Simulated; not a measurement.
Strain response of TiPd

All numbers below come from DFT PBEsol, scalar-relativistic, plane waves, PAW. Settings: 420 eV cutoff, 16×16×16 k-mesh, Gaussian smearing of 0.10 eV, no spin polarisation.

The relaxed crystal:

```
Ti Pd
1.0
     3.13190    0.00000    0.00000
     0.00000    3.13190    0.00000
     0.00000    0.00000    3.13190
Ti Pd
1 1
Direct
  0.50000 0.50000 0.50000
  0.00000 0.00000 0.00000
```

Deformation: uniaxial strain along c, with the lengths of a and b and the atoms relaxed and the angles held, all within the symmetry that the strain leaves. Energies are extrapolated to zero smearing. Stress is positive in compression, on the Cartesian axes of the cell above. The reference was relaxed within its own symmetry and isn't a minimum along this strain.

```tsv
strain (%)	ΔE (meV/atom)	a (Å)	b (Å)	c (Å)	σxx (GPa)	σyy (GPa)	σzz (GPa)
-4.5	-8.5	3.211	3.211	2.991	0.00	0.00	-2.72
-3.0	-4.7	3.186	3.186	3.038	0.00	0.00	-2.31
-1.5	-1.4	3.161	3.161	3.085	-0.01	-0.01	-1.56
+0.0	0.0	3.132	3.132	3.132	0.10	0.10	0.10
+1.5	-0.9	3.106	3.106	3.179	-0.01	-0.01	1.05
+3.0	-2.9	3.079	3.079	3.226	0.00	0.00	1.83
+4.5	-6.0	3.054	3.054	3.273	0.01	0.01	2.56
```

Wall time of the runs with 2 atoms in the input, where recorded: PBEsol single point, 1.5 s on one thread of AMD EPYC 9R45 (Zen 5); PBEsol cell relaxation (6 runs), 56 to 70 s each on one thread of Arm Neoverse V1. The times give a sense of scale, and aren't a controlled comparison. The hosts were shared, and the program was a development build.
